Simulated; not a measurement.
Runs of the program on KPt. Symmetry: P-6m2, No. 187, hexagonal system. Conventional cell: a = 3.001 Å, b = 3.001 Å, c = 5.346 Å, α = 90.00°, β = 90.00°, γ = 120.00°. Pt (site symmetry -6m2) has 6 Pt at 3.00 Å and 6 K at 3.19 Å as nearest neighbours. K (site symmetry -6m2) has 6 K at 3.00 Å and 6 Pt at 3.19 Å as nearest neighbours. The cell comes from a database or a generator and needn't be the stable form of this composition.

```csv
task,level,spin,cell,cutoff (eV),smearing,gap on the mesh (eV),pressure (GPa)
single point,RPBE,off,as given,225,gaussian 0.02 eV,none,3.3
single point,LDA,off,as given,225,gaussian 0.05 eV,none,-7.1
single point,r2SCAN+D4,off,as given,225,gaussian 0.05 eV,none,(a)
relaxation of cell and atoms,PBEsol,off,relaxed from: cell strained at random at fixed volume,-,methfessel-paxton 0.1 eV,-,0.0
single point,PBEsol,off,as given,225,gaussian 0.02 eV,none,-4.1
density of states,PBEsol,"collinear, ferromagnetic start","atoms moved at random, drawn with an rms of 0.05 Å",225,fermi-dirac 0.02 eV,none,-4.1
```

Alike in all rows: potentials or basis all-electron LAPW, scalar-relativistic; k mesh 10 × 10 × 5; basis error allowed 0.001 eV/atom.

Problem. Estimate the missing entries.

Solution. (a) -3.0.

Caveats: pairwise dispersion overbinds metals, which lowers pressure and volume (some runs).

A k mesh can miss the band edges, and the runs leave out spin-orbit coupling on Pt.

A gap of «none» marks a metal or a gap under the smearing width.

Not every run made on this cell is shown here.

Timing: 6 timed runs behind this (inputs of 2 atoms) took 21 s to 11 min of wall time each (median 31 s), on one thread of Arm Neoverse V1 or Intel Xeon at 2.7 GHz. Of these: LDA single point, 21 s; RPBE single point, 27 s; PBEsol single point, 28 s; r2SCAN+D4 single point, 33 s; PBEsol cell relaxation, 11 min. The times give a sense of scale, and aren't a controlled comparison. The hosts were shared, so the times are rough. The program was a development build.
